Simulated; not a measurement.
Method: DFT r2SCAN, scalar-relativistic, plane waves, PAW.

Structure of ScF3:

```yaml
crystal:
  lattice:
    - [4.03031, 0.00000, 0.00000]
    - [0.00000, 4.03031, 0.00000]
    - [0.00000, 0.00000, 4.03031]
  atoms:
    - { symbol: Sc, position: [0.00000, 0.00000, 0.00000] }
    - { symbol: F, position: [0.50000, 0.00000, 0.00000] }
    - { symbol: F, position: [0.00000, 0.50000, 0.00000] }
    - { symbol: F, position: [0.00000, 0.00000, 0.50000] }
```

Plane waves to 500 eV, a k mesh through Γ of 6×6×6 on the computed 4-atom cell and Gaussian smearing (0.02 eV); no spin polarisation.

Levels along Γ–X–M–Γ–R–X | R–M, in eV from a zero inside the gap, sorted by energy at each point. Points in fractions of the primitive reciprocal vectors: Γ (0.000 0.000 0.000), X (0.000 0.500 0.000), M (0.500 0.500 0.000), R (0.500 0.500 0.500).
| point | k (1/Å, with 2π) | band 13 | band 14 | band 15 | band 16 | band 17 | band 18 | band 19 |
| --- | --- | --- | --- | --- | --- | --- | --- | --- |
| Γ | 0.000 | -4.06 | -4.01 | -4.01 | -4.01 | 3.49 | 3.49 | 3.49 |
| - | 0.111 | -4.07 | -4.07 | -4.02 | -4.02 | 3.49 | 3.53 | 3.53 |
| - | 0.223 | -4.14 | -4.08 | -4.03 | -4.03 | 3.50 | 3.65 | 3.65 |
| - | 0.334 | -4.23 | -4.11 | -4.03 | -4.03 | 3.51 | 3.82 | 3.82 |
| - | 0.445 | -4.35 | -4.13 | -4.03 | -4.03 | 3.51 | 4.00 | 4.00 |
| - | 0.557 | -4.46 | -4.15 | -4.02 | -4.02 | 3.52 | 4.17 | 4.17 |
| - | 0.668 | -4.55 | -4.17 | -4.02 | -4.02 | 3.53 | 4.29 | 4.29 |
| X | 0.779 | -4.58 | -4.17 | -4.02 | -4.02 | 3.53 | 4.33 | 4.33 |
| - | 0.891 | -4.50 | -4.11 | -4.06 | -4.04 | 3.57 | 4.33 | 4.36 |
| - | 1.002 | -4.45 | -4.14 | -4.11 | -3.96 | 3.69 | 4.34 | 4.45 |
| - | 1.114 | -4.43 | -4.24 | -4.20 | -3.80 | 3.85 | 4.34 | 4.57 |
| - | 1.225 | -4.42 | -4.31 | -4.31 | -3.67 | 4.04 | 4.35 | 4.72 |
| - | 1.336 | -4.42 | -4.41 | -4.36 | -3.57 | 4.21 | 4.36 | 4.85 |
| - | 1.448 | -4.52 | -4.41 | -4.39 | -3.52 | 4.32 | 4.36 | 4.94 |
| M | 1.559 | -4.57 | -4.40 | -4.40 | -3.50 | 4.36 | 4.36 | 4.97 |
| - | 1.716 | -4.50 | -4.40 | -4.39 | -3.53 | 4.32 | 4.32 | 4.91 |
| - | 1.874 | -4.39 | -4.37 | -4.36 | -3.64 | 4.19 | 4.21 | 4.71 |
| - | 2.031 | -4.33 | -4.30 | -4.28 | -3.77 | 4.01 | 4.03 | 4.43 |
| - | 2.189 | -4.27 | -4.23 | -4.17 | -3.90 | 3.82 | 3.84 | 4.10 |
| - | 2.346 | -4.16 | -4.14 | -4.09 | -3.99 | 3.65 | 3.66 | 3.80 |
| - | 2.504 | -4.07 | -4.07 | -4.04 | -4.03 | 3.53 | 3.54 | 3.57 |
| Γ | 2.661 | -4.06 | -4.01 | -4.01 | -4.01 | 3.49 | 3.49 | 3.49 |
| - | 2.854 | -4.14 | -4.04 | -4.04 | -4.03 | 3.57 | 3.58 | 3.58 |
| - | 3.047 | -4.41 | -4.04 | -4.04 | -3.96 | 3.79 | 3.81 | 3.81 |
| - | 3.240 | -4.77 | -3.97 | -3.97 | -3.85 | 4.09 | 4.13 | 4.13 |
| - | 3.433 | -5.12 | -3.82 | -3.82 | -3.72 | 4.42 | 4.46 | 4.46 |
| - | 3.626 | -5.41 | -3.66 | -3.66 | -3.60 | 4.73 | 4.75 | 4.75 |
| - | 3.819 | -5.59 | -3.54 | -3.54 | -3.52 | 4.94 | 4.95 | 4.95 |
| R | 4.011 | -5.65 | -3.49 | -3.49 | -3.49 | 5.02 | 5.02 | 5.02 |
| - | 4.169 | -5.59 | -3.53 | -3.52 | -3.51 | 4.95 | 4.98 | 4.98 |
| - | 4.326 | -5.42 | -3.64 | -3.60 | -3.55 | 4.75 | 4.87 | 4.89 |
| - | 4.484 | -5.14 | -3.79 | -3.73 | -3.63 | 4.46 | 4.72 | 4.75 |
| - | 4.641 | -4.78 | -3.93 | -3.91 | -3.75 | 4.14 | 4.57 | 4.60 |
| - | 4.799 | -4.42 | -4.13 | -4.02 | -3.90 | 3.83 | 4.44 | 4.46 |
| - | 4.956 | -4.37 | -4.13 | -4.07 | -4.03 | 3.61 | 4.36 | 4.36 |
| X | 5.114 | -4.58 | -4.17 | -4.02 | -4.02 | 3.53 | 4.33 | 4.33 |
| R | 5.114 | -5.65 | -3.49 | -3.49 | -3.49 | 5.02 | 5.02 | 5.02 |
| - | 5.225 | -5.62 | -3.51 | -3.51 | -3.49 | 4.98 | 4.98 | 5.01 |
| - | 5.337 | -5.54 | -3.58 | -3.58 | -3.49 | 4.89 | 4.89 | 5.01 |
| - | 5.448 | -5.39 | -3.68 | -3.68 | -3.49 | 4.75 | 4.75 | 5.00 |
| - | 5.559 | -5.21 | -3.83 | -3.83 | -3.49 | 4.61 | 4.61 | 4.99 |
| - | 5.671 | -4.99 | -4.01 | -4.01 | -3.50 | 4.48 | 4.48 | 4.98 |
| - | 5.782 | -4.75 | -4.23 | -4.23 | -3.50 | 4.39 | 4.39 | 4.97 |
| M | 5.893 | -4.57 | -4.40 | -4.40 | -3.50 | 4.36 | 4.36 | 4.97 |

Cost: 1 run of about 0.62 core-minutes, on Intel Xeon Platinum 8488C (Sapphire Rapids) (shared hosts).